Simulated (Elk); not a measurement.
BaO under changes of volume

One of the cells (20.797 Å³/atom); the others are scaled copies at fixed shape and fractional positions:

```xyz
2
Lattice="0.0000 2.7500 2.7500 2.7500 0.0000 2.7500 2.7500 2.7500 0.0000" Properties=species:S:1:pos:R:3 pbc="T T T"
Ba    0.0000    0.0000    0.0000
O     2.7500    2.7500    2.7500
```

* Program: Elk 11.2.3 (patched build)
* Functional: LDA
* Potentials or basis: APW+lo converged
* rgkmax: 10
* k mesh: 8 × 8 × 8
* Occupations: fermi-dirac, width 0.05 eV
* Spin: no spin polarisation

```csv
volume (Å³/atom),energy over the lowest point (meV/atom),gap on the mesh (eV)
19.549,?,?
19.965,0.00,1.66
20.381,1.31,1.75
20.797,6.74,1.83
21.213,16.04,1.90
21.629,28.59,1.96
22.045,44.18,2.02
```

**Question.** What does the run at 19.549 Å³/atom give?

**Answer.** Energy over the lowest point 3.48 meV/atom; gap on the mesh 1.57 eV.

Worked out: A Birch-Murnaghan fit of order 3 (a polynomial in V^(-2/3)) to the other rows has its minimum at 20.05 Å³/atom with B0 = V·E''(V) = 85 GPa and B' = 4.5. It gives 3.43 meV/atom at 19.549 Å³/atom, against the run's 3.48. A parabola through the other rows of the gap, of slope 4.84 eV per unit of ln V (its deformation potential) there, extrapolates to 1.56 eV, against the run's 1.57.

Energies are extrapolated to zero smearing.

Caveats: spin-orbit coupling is left out, which moves the levels of the heavy elements.

A mesh can miss the band edges.

Cost: 7 timed runs behind this (LDA equation of state; inputs of 2 atoms) took 20 to 26 s of wall time each (median 23 s), on 4 threads of Intel Xeon Platinum 8375C (Ice Lake). Launch command: `OMP_NUM_THREADS=4 elk`. The hosts were shared with other jobs, which can slow a run.
